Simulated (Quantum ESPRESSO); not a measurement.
NiPt under changes of volume

One of the cells (13.423 Å³/atom); the others are scaled copies at fixed shape and fractional positions:

```xyz
2
Lattice="1.3536 0.7815 4.2296 -1.3536 0.7815 4.2296 0.0000 -1.5630 4.2296" Properties=species:S:1:pos:R:3 pbc="T T T"
Pt    0.0000    0.0000    6.3445
Ni    0.0000    0.0000    0.0000
```

The cell comes from a database or a generator and needn't be the stable form of this composition.

| Item | Value |
| --- | --- |
| Program | Quantum ESPRESSO 7.5 |
| Functional | LDA |
| Potentials or basis | GBRV 1.5 LDA |
| Cutoff | 612 eV |
| Density cutoff | 4898 eV |
| k mesh | 11 × 11 × 11 |
| Occupations | fermi-dirac, width 0.05 eV |
| Spin | collinear spin, ferromagnetic start |
| Starting moments | [0.0, 1.0] μB |

```csv
volume (Å³/atom),energy over the lowest point (meV/atom),pressure (GPa),moment (μB per cell)
12.617,0.00,1.2,0.98
12.886,2.02,-4.5,0.99
13.154,12.96,-9.4,1.01
13.423,31.74,-13.8,1.02
13.691,57.37,-17.5,1.03
13.960,?,?,?
14.228,125.97,-23.8,1.05
```

**Question.** What does the run at 13.960 Å³/atom give?

**Answer.** Energy over the lowest point 89.04 meV/atom; pressure -20.9 GPa; moment 1.04 μB per cell.

Worked out: A Birch-Murnaghan fit of order 3 (a polynomial in V^(-2/3)) to the other rows has its minimum at 12.69 Å³/atom with B0 = V·E''(V) = 276 GPa and B' = 5.1 at fixed shape and positions, which overstates the stiffness. It gives 89.09 meV/atom at 13.960 Å³/atom, against the run's 89.04, and -dE/dV = -20.5 GPa, against -20.9. A straight line through the other rows of the moment, of slope 0.0442 μB per Å³/atom, gives 1.04 μB, against the run's 1.04.

Energies are extrapolated to zero smearing.

Cost: 7 timed runs behind this (LDA single point; inputs of 2 atoms) took 2.9 to 3.5 min of wall time each (median 3.3 min), on 2 MPI ranks of Arm Neoverse V1. Launch command: `OMP_NUM_THREADS=1 mpirun -n 2 pw.x -nk 2 -in pw.in > pw.out`. The hosts were shared with other jobs, which can slow a run.
